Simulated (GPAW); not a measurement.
Wanted: an ASE script for a GPAW 26.7.0 run.

* Task: single point
* Functional: PBE
* Potentials or basis: GPAW PAW data sets (gpaw-data 1.2.1)
* Cutoff: 600 eV
* Basis: pw
* k mesh: 6 × 6 × 6
* Occupations: fermi-dirac, width 0.05 eV
* Spin: no spin polarisation
* Maxiter: 150

Nb3Si:

```
CELL_PARAMETERS angstrom
4.22000 0.00000 0.00000
0.00000 4.22000 0.00000
0.00000 0.00000 4.22000
ATOMIC_POSITIONS crystal
Nb 0.50000 0.50000 0.00000
Nb 0.50000 0.00000 0.50000
Nb 0.00000 0.50000 0.50000
Si 0.00000 0.00000 0.00000
```

One way to write it, as run:

run.py

```python
from ase import Atoms
from ase.dft.bandgap import bandgap
from ase.io import write
from ase.units import Bohr, GPa
from gpaw import GPAW, PW
from gpaw.elf import elf_from_dft_calculation

atoms = Atoms(['Nb', 'Nb', 'Nb', 'Si'],
              cell=[[4.22, 0.0, 0.0],
                    [0.0, 4.22, 0.0],
                    [0.0, 0.0, 4.22]],
              scaled_positions=[[0.5, 0.5, 0.0],
                                [0.5, 0.0, 0.5],
                                [0.0, 0.5, 0.5],
                                [0.0, 0.0, 0.0]],
              pbc=True)

calc = GPAW(mode=PW(600),
            xc='PBE',
            kpts={'size': (6, 6, 6), 'gamma': True},
            occupations={'name': 'fermi-dirac', 'width': 0.05},
            nbands=40,
            convergence={'density': 1e-05, 'energy': 1e-05},
            maxiter=150,
            txt='gpaw.txt')
atoms.calc = calc
energy = atoms.get_potential_energy()
forces = atoms.get_forces()
stress = atoms.get_stress()
calc.write('gs.gpw')
write('result.traj', atoms)
print(f'Energy: {energy:.6f} eV')
print('Forces (eV/A):')
print(forces.round(4))
print('Stress (GPa):', (stress / GPa).round(3))
print('Fermi level:', round(calc.get_fermi_level(), 4), 'eV')
print(f'Gap: {bandgap(calc)[0]:.4f} eV, direct: {bandgap(calc, direct=True)[0]:.4f} eV')

# fields on the real-space grid
write('density.cube', atoms, data=calc.get_pseudo_density() * Bohr**3)
write('potential.cube', atoms, data=calc.get_electrostatic_potential())
write('elf.cube', atoms, data=elf_from_dft_calculation(calc).data)
```

Potentials or basis: GPAW PAW data sets (gpaw-data 1.2.1), pw.

Run with:

```bash
$ OMP_NUM_THREADS=1 python run.py
```

It gave:

```yaml
Pressure: -15.9 GPa
Band_gap_on_the_k_mesh: none (metal or under the smearing width)
```

Caveat: so large a pressure means that the cell lies far from this level's equilibrium, or that cutoff or potentials fall short.

It took 33 s on 1 thread of Arm Neoverse V2, on a shared host, peak memory 0.2 GiB.
